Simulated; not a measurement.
A sound run on LiTiTe2 (P-3m1), total moment held at 0.81 μB (DFT, PBE, PAW with the program's default frozen-core files, scalar-relativistic):

```yaml
crystal:
  lattice:
    - [4.0021455302, 0.0, 0.0]
    - [-2.0010727651, 3.4659596988, 0.0]
    - [0.0, 0.0, 6.87854798]
  atoms:
    - { symbol: Li, position: [0.0, 0.0, 0.5] }
    - { symbol: Ti, position: [0.0, 0.0, 0.0], spin: 0.81 }
    - { symbol: Te, position: [0.3333333333, 0.6666666667, 0.23863635] }
    - { symbol: Te, position: [0.6666666667, 0.3333333333, 0.76136365] }
magnetization:
  spin_polarized: true
  initial_magnetization: 0.81
  spin_locking: { lock_magnetization: hard }
kpoints:
  mp_grid: { grid: [10, 10, 5] }
scf:
  occupations: { method: fermi_dirac, width: 0.05 }
  lower_state_search: "off"
hamiltonian:
  xc: pbe
  pseudopotentials: { kind: paw }
output:
  forces: true
  stress: true
  eigenvalues: true
```

It converged in 11 iterations. Site moments (μB): Li1 0.00, Ti2 0.71, Te3 -0.03, Te4 -0.03. Cell moment 0.81 μB. Pressure -0.41 GPa.

The input is then changed, output keys apart:

```diff
+  convergence: { dr2_threshold: 1.0e-11 }
```

Question: What happens?

Answer: The run converged. Free energy -16667.5956 eV against -16667.5956 eV, cell moment 0.81 μB, pressure -0.41 GPa. The change did no harm here: the energy is that of the sound run to 1 meV per atom.
```
Engine: dft
Pseudopotentials: kind: paw
Pseudopotential: Li, paw, valence charge 3, recommended cutoff 420 eV (normal), Li.paw
Pseudopotential: Ti, paw, valence charge 12, recommended cutoff 420 eV (normal), Ti.paw
Pseudopotential: Te, paw, valence charge 16, recommended cutoff 420 eV (normal), Te.paw
Functional definition: PBE
  parameter kappa = 0.804
  parameter beta = 0.06672455060314922
  exchange = pbe_x(kappa = kappa, mu = beta*pi^2/3)
  correlation = pbe_c(beta = beta)
Crystal: 4 atoms, lattice volume = 95.414 Å³
Basis set: ecut = 420 eV, 1883 PW (Γ), exchange–correlation on 54×54×96 points (8 copies of the dense FFT grid, shifted against one another)
Bands: 29, of which v1, the nominal top of the filled ones, is band 24 counted from 1 (23 counted from 0)
Symmetry: 12 space group operations
Space group: P-3m1 (ITA 164), of the structure as read, at distance tolerance 4.6e-5 Å
Magnetic group: BNS 164.85 (UNI 1315), of the structure as read, at distance tolerance 4.6e-5 Å
k-points: 58 of 500
Non-local potential: Li, projectors of the file, l = 0: 3, l = 1: 2, l = 2: 1
Non-local potential: Ti, projectors of the file, l = 0: 3, l = 1: 2, l = 2: 3, l = 3: 1
[...]
  E_smearing   = -0.015173  (= −TS)
  E_closure    = 0.000000  (closes the sum)
  Σ components = -16667.595639   (vs F -16667.595639, Δ=0.00e0)
--- Forces (eV/Å), atoms counted from 1 ---
  atom   1  Li     0.00000000     0.00000000     0.00000000
  atom   2  Ti     0.00000000     0.00000000     0.00000000
  atom   3  Te     0.00000000    -0.00000000     0.03568016
  atom   4  Te    -0.00000000     0.00000000    -0.03568016
  max |Σ_I F_I| component: 6.94e-18 eV/Å
--- Stress (GPa, compression-positive) ---
       -0.651413       0.000000      -0.000000
        0.000000      -0.651413      -0.000000
       -0.000000      -0.000000       0.076260
  P = ⅓ Tr σ = -0.4089 GPa (-4.089 kbar)
--- Band table (eV; the first three rows and the last of 116) ---
  k-point 0 ↑: bands = ["-48.5887", "-37.4554", "-27.3577", "-27.3577", "-27.3524", "-27.3524", "-27.3449", "-27.3449", "-27.3430", "-27.3430", "-27.3348", "-27.3340", "-24.8647", "-24.8647", "-24.7929", "-2.9952", "-1.8469", "4.0441", "7.0354", "7.0354", "8.6768", "9.1544", "9.1544", "9.1591", "9.1591", "9.2473", "11.6139", "11.6139", "12.8996"]
  k-point 1 ↑: bands = ["-48.5887", "-37.4554", "-27.3578", "-27.3578", "-27.3522", "-27.3522", "-27.3449", "-27.3449", "-27.3430", "-27.3430", "-27.3347", "-27.3341", "-24.8647", "-24.8647", "-24.7929", "-2.9317", "-1.9583", "4.3441", "7.0459", "7.0459", "7.8676", "9.1096", "9.1096", "9.1653", "9.1653", "9.5222", "11.6696", "11.6696", "12.9649"]
  k-point 2 ↑: bands = ["-48.5887", "-37.4554", "-27.3581", "-27.3581", "-27.3519", "-27.3519", "-27.3449", "-27.3449", "-27.3430", "-27.3430", "-27.3345", "-27.3343", "-24.8647", "-24.8647", "-24.7928", "-2.7892", "-2.1742", "5.0739", "6.7134", "7.0632", "7.0632", "9.0679", "9.0679", "9.1443", "9.1443", "9.6318", "11.7656", "11.7656", "13.3217"]
  k-point 57 ↓: bands = ["-47.8998", "-37.4555", "-27.3635", "-27.3613", "-27.3605", "-27.3592", "-27.3518", "-27.3516", "-27.3514", "-27.3499", "-27.3364", "-27.3363", "-24.2308", "-24.2253", "-24.0244", "-1.5290", "-1.4920", "4.8576", "5.0388", "5.4467", "6.0231", "7.0562", "7.1783", "10.1819", "10.2891", "10.5144", "11.3542", "11.8079", "13.4957"]
```

Timing: of two timed runs behind this (inputs of 4 atoms), the shorter needed 5.3 s of wall time and the longer 6.1 s, on 2 threads of Intel Xeon 6975P-C (Granite Rapids). Launch command: `dft run input.yaml --threads 2 --pin off --max-ram 6144MiB --backend cpu --events-out ev --progress --plain --runs-dir out`. The hosts were shared with other jobs. The program was a development build.
